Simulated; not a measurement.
**Na$_{2}$Te (Fm-3m) under several functionals**

Plane-wave DFT with scalar-relativistic PAW potentials. The same structure was relaxed (cell and atoms, symmetry kept) in separate runs at each level. No spin polarisation.

**Question.** How do the levels PBE, PBEsol, r2SCAN compare?

**Answer.**
```csv
level,cutoff (eV),k mesh,V (Å³/atom),a (Å),gap (eV),B0 (GPa)
PBEsol,420,6×6×6,31.698,7.246,2.02,20
r2SCAN,500,6×6×6,32.133,7.279,2.67,21
PBE,420,6×6×6,32.842,7.332,2.03,19
```

The usual order of volumes, PBEsol < PBE, holds here (31.698, 32.842 Å³/atom). As a rule PBEsol, built on the gradient expansion of slowly varying densities, lies between LDA and PBE; PBE's stronger gradient term for exchange weakens bonds. r2SCAN lies 2.2 % under PBE in volume. B0 goes from 20.2 to 19.1 GPa as the volume grows by 3.6 %; on one curve with B' = 4.3 the volume alone, B ∝ V^(−B'), would give 17.4 GPa, and the rest of the difference is the functional's own stiffness. Each gap belongs to its own cell, so it mixes the functional's effect with that of the volume; gaps are the least found on the k mesh or on a band path.

Spin-orbit coupling is left out, which matters for the bands of heavy elements.

Run times: 24 of the runs behind this (inputs of 3 atoms) needed 1.5 to 21 s of wall time each (median 2.6 s), on one thread of Arm Neoverse V1 or Arm Neoverse V2. The hosts were shared with other jobs. The program was a development build.
